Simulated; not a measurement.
SnAs:

```
Sn As
1.0
     0.00000    2.84050    2.84050
     2.84050    0.00000    2.84050
     2.84050    2.84050    0.00000
Sn As
1 1
Cartesian
  0.0000 0.0000 0.0000
  2.8405 2.8405 2.8405
```

Base run:

* Program: an electronic-structure code
* Functional: LDA
* Potentials or basis: built-in PAW
* Cutoff: 420 eV (not typed: the program's choice for these potentials)
* k mesh: 8 × 8 × 8
* Occupations: fermi-dirac, width 0.05 eV
* Spin: no spin polarisation

Its results: band gap on the k mesh none (metal or under the smearing width); pressure -0.4 GPa.

Problem. The run is repeated on the same cell with these changes: functional from LDA to revPBE. What comes out?

Solution. Band gap on the k mesh none (metal or under the smearing width); pressure 6.1 GPa.

revPBE binds less tightly than LDA, so the same cell stands under more pressure.

Caveats: spin-orbit coupling is left out, which moves the levels of the heavy elements; the PAW data sets come from PBE, with cores solved anew for the run's functional, which leaves a small shift of forces and pressure.

Wall times with 2 atoms in the input: revPBE band structure, 2.3 s; LDA band structure, 3.1 s. They ran on 2 threads of Arm Neoverse V1. The times give a sense of scale, and aren't a controlled comparison. The hosts were shared, so the times are rough. The program was a development build.
